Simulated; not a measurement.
# CuPd (Skaergaardite): band structure with PBEsol

The system is CuPd (Skaergaardite).

```
Pd Cu
1.0
     2.98800    0.00000    0.00000
     0.00000    2.98800    0.00000
     0.00000    0.00000    2.98800
Pd Cu
1 1
Direct
  0.50000 0.50000 0.50000
  0.00000 0.00000 0.00000
```

```
Program                             : unnamed code
Task                                : band structure
Functional                          : PBEsol
Potentials or basis                 : built-in PAW
Cutoff                              : 420 eV (not typed: the program's choice for these potentials)
k mesh                              : 9 × 9 × 9
Occupations                         : fermi-dirac, width 0.05 eV
Spin                                : no spin polarisation
Path                                : [["G", "X", "M", "G", "R", "X"], ["M", "R"]]
Points for each segment of the path : 14
```

```
Pressure               : -4.5 GPa
Band gap on the k mesh : none (metal or under the smearing width)
```

Levels at the corners of the path, in eV from the Fermi level:
| point | band 15 | band 16 | band 17 | band 18 | band 19 | band 20 | band 21 | band 22 |
| --- | --- | --- | --- | --- | --- | --- | --- | --- |
| Γ | -1.08 | -1.08 | -0.11 | -0.11 | -0.11 | 8.89 | 8.89 | 8.89 |
| X | -1.94 | -1.94 | -1.57 | -1.01 | -0.59 | 1.11 | 14.57 | 15.83 |
| M | -1.00 | -0.24 | 0.04 | 0.04 | 0.80 | 0.80 | 6.75 | 6.85 |
| Γ | -1.08 | -1.08 | -0.11 | -0.11 | -0.11 | 8.89 | 8.89 | 8.89 |
| R | -1.20 | -1.20 | -0.18 | -0.18 | 6.32 | 7.91 | 7.91 | 7.91 |
| X | -1.94 | -1.94 | -1.57 | -1.01 | -0.59 | 1.11 | 14.57 | 15.83 |
| M | -1.00 | -0.24 | 0.04 | 0.04 | 0.80 | 0.80 | 6.75 | 6.85 |
| R | -1.20 | -1.20 | -0.18 | -0.18 | 6.32 | 7.91 | 7.91 | 7.91 |

It took 1.7 s on 2 threads of Arm Neoverse V1 (shared host), peak memory 0.26 GiB.

Caveat: the PAW data sets come from PBE, with cores solved anew for the run's functional, which leaves a small shift of forces and pressure.
